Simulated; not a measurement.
MnAu under changes of volume

One of the cells (16.827 Å³/atom); the others are scaled copies at fixed shape and fractional positions:

```
CELL_PARAMETERS angstrom
3.18872 0.00000 0.00000
0.00000 3.18872 0.00000
0.00000 0.00000 3.30986
ATOMIC_POSITIONS crystal
Au 0.00000 0.00000 0.00000
Mn 0.50000 0.50000 0.50000
```

The cell comes from a database or a generator and needn't be the stable form of this composition.

- Program: an electronic-structure code
- Functional: LDA
- Potentials or basis: built-in PAW
- Cutoff: 420 eV (not typed: the program's choice for these potentials)
- k mesh: 8 × 8 × 8
- Occupations: fermi-dirac, width 0.05 eV
- Spin: collinear spin, ferromagnetic start
- Starting moments: [0.0, 4.0] μB

```csv
volume (Å³/atom),energy over the lowest point (meV/atom),pressure (GPa),moment (μB per cell)
15.818,0.00,-7.3,3.89
16.154,18.00,-9.7,3.92
16.491,?,?,?
16.827,66.51,-13.1,4.02
17.164,95.46,-14.5,4.08
17.500,127.07,-15.7,4.12
17.837,161.17,-16.8,4.16
```

What does the run at 16.491 Å³/atom give?

Energy over the lowest point 40.47 meV/atom; pressure -11.6 GPa; moment 3.97 μB per cell.

Worked out: A Birch-Murnaghan fit of order 3 (a polynomial in V^(-2/3)) to the other rows has no minimum within the range. It gives 40.47 meV/atom at 16.491 Å³/atom, against the run's 40.47, and -dE/dV = -11.5 GPa, against -11.6. A parabola through the other rows of the moment, of slope 0.139 μB per Å³/atom there, gives 3.98 μB, against the run's 3.97.

Energies are extrapolated to zero smearing.

Caveats: the PAW data sets come from PBE, with cores solved anew for the run's functional, which leaves a small shift of forces and pressure.

Timing: 7 timed runs behind this (LDA single point; inputs of 2 atoms) took 11 to 17 s of wall time each (median 14 s), on 2 threads of Intel Xeon at 2.5 GHz (Skylake/Cascade Lake). Launch command: `dft run input.yaml --threads 2 --pin off --max-ram 5632MiB --backend cpu --events-out ev --progress --plain --runs-dir out`. The hosts were shared, and the program was a development build.
